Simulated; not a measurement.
**Relaxing ZrPt3**

These are results of an electronic-structure code, DFT PBEsol, scalar-relativistic, plane waves, PAW, not measurements. (420 eV cutoff, 10×10×10 k-mesh, Gaussian smearing of 0.10 eV, no spin polarisation)

What was changed: relaxed at 8 GPa.

Spin–orbit coupling is left out, which can shift energies with elements as heavy as these.

Other phases may be more stable at this pressure.

Command:

```bash
dft run input.yaml --threads 1 --pin off --max-ram 2560MiB --backend cpu --events-out ev --progress --plain --runs-dir out
```

Input:

```yaml
crystal:
  lattice:
    - [3.9565543344, 0.0, 0.0]
    - [0.0, 3.9565543344, 0.0]
    - [0.0, 0.0, 3.9565543344]
  atoms:
    - { symbol: Zr, position: [0.0, 0.0, 0.0] }
    - { symbol: Pt, position: [0.0, 0.5, 0.5] }
    - { symbol: Pt, position: [0.5, 0.0, 0.5] }
    - { symbol: Pt, position: [0.5, 0.5, 0.0] }
basis:
  ecutwfc: 420
kpoints:
  mp_grid: { grid: [10, 10, 10] }
hamiltonian:
  xc: pbesol
scf:
  occupations: { method: gaussian, width: 0.1 }
output:
  forces: true
  stress: true
  eigenvalues: true
relax:
  adjacent_minimum: "off"
  f_tol: 0.008
  max_steps: 50
  cell: { stress_tol: 0.08, p_target: 8.0 }
```

F is the free energy. Steps run on the plane waves of an earlier cell, but the last one, and at times one on the way, on a freshly chosen basis, so a repeated geometry can differ a little in energy. The relaxation lowers the enthalpy F + PV at the target pressure, so F itself can rise.

Steps:

```tsv
step	F − F(1) (eV)	largest force component (eV/Å)	V (Å³/atom)	P (GPa)
1	0.0000	0.000	15.484	8.18
2	-0.0066	0.000	15.518	7.55
3	-0.0019	0.000	15.494	8.00
4	-0.0020	0.000	15.494	8.00
```

Relaxed structure:

```cif
data_structure
_symmetry_space_group_name_H-M 'P 1'
_symmetry_Int_Tables_number 1
_cell_length_a 3.9574
_cell_length_b 3.9574
_cell_length_c 3.9574
_cell_angle_alpha 90.000
_cell_angle_beta 90.000
_cell_angle_gamma 90.000
_cell_volume 61.98
loop_
_atom_site_label
_atom_site_type_symbol
_atom_site_fract_x
_atom_site_fract_y
_atom_site_fract_z
_atom_site_occupancy
Zr1 Zr 0.00000 0.00000 0.00000 1
Pt1 Pt 0.00000 0.50000 0.50000 1
Pt2 Pt 0.50000 0.00000 0.50000 1
Pt3 Pt 0.50000 0.50000 0.00000 1
```

The structure is cubic, space group Pm-3m (No. 221). The conventional cell has a = 3.957 Å, b = 3.957 Å, c = 3.957 Å, α = 90.00°, β = 90.00°, γ = 90.00°. Around Zr (site symmetry m-3m) lie 12 Pt at 2.80 Å. Pt (site symmetry 4/mmm) has 4 Zr at 2.80 Å and 8 Pt at 2.80 Å as nearest neighbours.

The run converged. It took 29 s on 1 thread of Arm Neoverse V2 (shared host), peak memory 0.37 GiB.